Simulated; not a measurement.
## YAs: stiffness from a series of strains

```xyz
2
Lattice="0.0000 2.8930 2.8930 2.8930 0.0000 2.8930 2.8930 2.8930 0.0000" Properties=species:S:1:pos:R:3 pbc="T T T"
Y     0.0000    0.0000    0.0000
As    2.8930    2.8930    2.8930
```

Atom numbers follow the list: Y1, As2.

The cell is COD entry 9008767, as deposited and not checked against the literature; nothing was relaxed.

Theory: DFT, PBEsol, all-electron LAPW, scalar-relativistic.

Settings: a Γ-centred 12×12×12 k mesh, Fermi–Dirac smearing of 0.05 eV, basis error target 0.25 meV/atom, no spin polarisation.

The strain is applied along the Cartesian axes of the cell as listed (the other components stay zero). Fractional coordinates are held (clamped ions).

σ is the change of stress from the unstrained cell, whose pressure is -1.56 GPa (positive in compression); in σ tension is positive, so slopes are stress–strain coefficients at that pressure. In a metal the k mesh adds noise.

Only quantities that a quadratic follows smoothly over the whole series are listed; rougher ones are left out.

```csv
εxx = εyy,σzz (GPa),σxx (GPa)
-0.0200,-0.93,-4.69
0.0000,0.00,0.00
0.0100,0.45,1.93
0.0200,0.90,3.61
```

Q: Fit the series and read off the stiffness at zero strain.

A: Least-squares fits y = p0 + p1 x + p2 x² to the rows give σzz (GPa): p1 = 45.7, p2 = -34; σxx (GPa): p1 = 207, p2 = -1300. So 2 C12 = 46 GPa and C11 + C12 = 207 GPa.

Q: One run, at εxx = εyy = -0.0100, is withheld. Predict its row.

A: The fits give -0.46, -2.21; the run gave -0.46, -2.20.

Timing: 5 timed runs behind this (inputs of 2 atoms) needed 41 to 62 s of wall time each (median 58 s), on one thread of Arm Neoverse V1. Launch command: `dft run input.yaml --threads 1 --pin off --max-ram 3072MiB --backend cpu --events-out ev --progress --plain --runs-dir out`. The hosts were shared, and the program was a development build.
